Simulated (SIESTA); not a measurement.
Crystal: NbW.

```xyz
2
Lattice="1.6174 -2.2736 0.0000 1.6174 2.2736 0.0000 0.0000 0.0000 4.5985" Properties=species:S:1:pos:R:3 pbc="T T T"
W     1.6174    0.0000    2.2992
Nb    0.0000    0.0000    0.0000
```

The cell comes from a database or a generator and needn't be the stable form of this composition.

Base run:

| Item | Value |
| --- | --- |
| Program | SIESTA 5.4.2 |
| Functional | LDA |
| Potentials or basis | PseudoDojo 0.4 standard (LDA files) |
| Basis | DZP (energy shift 0.003 Ry; two zetas on semicore shells) |
| Grid cutoff | 800 Ry |
| Energy shift | 0.003 Ry |
| k mesh | 10 × 10 × 6 |
| Occupations | fermi-dirac, width 0.05 eV |
| Spin | no spin polarisation |

Its results: band gap on the k mesh none (metal or under the smearing width); pressure -9.1 GPa.

Task: The run is repeated on the same cell with these changes: functional from LDA to PBEsol; potentials or basis from PseudoDojo 0.4 standard (LDA files) to PseudoDojo 0.4 standard (PBEsol files). What comes out?

Result: Band gap on the k mesh none (metal or under the smearing width); pressure -4.1 GPa.

Caveats: short orbitals over semicore shells can move pressures by several GPa; the basis of atomic orbitals isn't converged, which shifts pressures, moduli and gaps; spin-orbit coupling is left out, which moves the levels of the heavy elements (some runs).

Wall-clock times with 2 atoms in the input: LDA band structure, 79 s on one thread of Arm Neoverse V2; PBEsol single point, 1.8 min on one thread of Arm Neoverse V1. Launch command of the longer: `siesta < NbW.fdf > NbW.out 2>&1`. Each time covers all that its run computed. The hosts were shared with other jobs, which can slow a run.
